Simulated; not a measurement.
MnI2:

```
I Mn
1.0
     4.16000    0.00000    0.00000
    -2.08000    3.60267    0.00000
     0.00000    0.00000    6.82000
I Mn
2 1
Direct
  0.66667 0.33333 0.75000
  0.33333 0.66667 0.25000
  0.00000 0.00000 0.00000
```

Base run:

- Program: an electronic-structure code
- Functional: PBEsol
- Potentials or basis: all-electron LAPW, non-relativistic
- Cutoff: 189 eV (chosen from the basis error)
- Basis error allowed: 0.002 eV/atom
- k mesh: 7 × 7 × 4
- Occupations: fermi-dirac, width 0.05 eV
- Spin: collinear spin, ferromagnetic start
- Starting moments: [0.0, 0.0, 4.0] μB

Its results: band gap on the k mesh 1.05 eV, indirect (least direct gap 1.20 eV); pressure -2.1 GPa; net moment 5.00 μB per cell; site moments I +0.13; Mn +4.55 μB; largest force 0.507 eV/Å.

Problem. The run is repeated on the same cell with these changes: potentials or basis from all-electron LAPW, non-relativistic to all-electron LAPW, inner shells corrected to Dirac's equation. What comes out?

Solution. Band gap on the k mesh 1.12 eV, indirect (least direct gap 1.26 eV); pressure -2.5 GPa; net moment 5.00 μB per cell; site moments I +0.12; Mn +4.57 μB; largest force 0.532 eV/Å.

Caveats: spin-orbit coupling is left out, which moves the levels of the heavy elements; the cell's inner coordinates are idealised or old, which leaves forces on the atoms; this functional lacks dispersion, which binds the layers, so the pressure and a relaxed spacing across them are unreliable; relativity is left out, which matters for the heavier elements (some runs).

Time and hardware: two timed runs behind this (PBEsol band structure; inputs of 3 atoms) needed 16 s of wall time each, on 4 threads of Arm Neoverse V1. Launch command: `dft run input.yaml --threads 4 --pin off --max-ram 12288MiB --backend cpu --events-out ev --progress --plain --runs-dir out`. The hosts were shared, and the program was a development build.
